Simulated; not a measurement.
## SrO: energy above lowest point against volume scale

Free energy against uniform scaling of the volume at fixed shape and fractions; periodic cell, basis, potentials, k mesh and filling as listed. The results are calculated, by an electronic-structure code.

The cell before it is scaled or strained (space group P6_3mc, No. 186):
```
SrO
1.0
      4.2755     0.0000     0.0000
     -2.1377     3.7027     0.0000
      0.0000     0.0000     5.1556
Sr O
2 2
Direct
  0.33333 0.66667 0.93813
  0.66667 0.33333 0.43813
  0.33333 0.66667 0.43687
  0.66667 0.33333 0.93687
```

Settings of every row: functional LDA; dispersion none; potentials PAW; wave cutoff 500 eV; density cutoff 2000 eV; k mesh 5x5x4; k shift 0x0x0; occupations fermi dirac; smearing width 0.01 eV; spin none.

Limits: the cell comes from a prototype or a list of computed structures and needn't be the stable phase.

| row | volume scale | V (Å³/atom) | energy above lowest point (meV/atom) |
| --- | --- | --- | --- |
| 1 | 0.9 | 18.364 | 9.5 |
| 2 | 0.925 | 18.874 | 0.9 |
| 3 | 0.95 | 19.384 | 0 |
| 4 | 0.975 | 19.894 | 5.8 |
| 5 | 1 | 20.404 | 17.5 |
| 6 | 1.025 | 20.915 | 34.2 |
| 7 | 1.05 | 21.425 | 55.3 |
| 8 | 1.075 | 21.935 | ? |
| 9 | 1.1 | 22.445 | 108.4 |

Question: what energy above lowest point should row 8 give?

Worked fit of energy above lowest point. Take u = (V_r/V)^(2/3) − 1 with V_r = 20.149 Å³ an atom, which is twice the finite (Eulerian) strain; such expansions in the strain, on which the Birch-Murnaghan equation of state is built, carry the rest volume and the bulk modulus. The shown rows have u = 0.06379, 0.04454, 0.02614, 0.00853, -0.00835, -0.02457, -0.04011, -0.06942. Least squares give energy above lowest point = 10.97 − 692 × u + 10373 × u² + 1792 × u³ meV/atom; a parabola predicts inner rows, each left out in turn, worse (root mean square 0.14 against 0.024 meV/atom). All shown rows lie on it to the printed digit. Its lowest point lies at u = 0.0331, or V = 19.19 Å³ an atom, and the curvature there gives the bulk modulus at fixed shape and fractions, B = (4/9)(1 + u)² E″(u)/V = 83.6 GPa. Letting shape and atoms relax would as a rule lower it, by much in layered, chain or molecular crystals. The withheld row has u = -0.05505, so the fit gives 10.97 − 692 × (-0.05505) + 10373 × (-0.05505)² + 1792 × (-0.05505)³ = 80.2 meV/atom.

The calculation gave 80.2 meV/atom. The fit meets it to the printed digit.

Run times: 9 timed runs behind this (inputs of 4 atoms) took 2.2 to 2.4 s of wall time each (median 2.3 s), on one thread of Arm Neoverse V1. The hosts were shared, and the program was a development build.
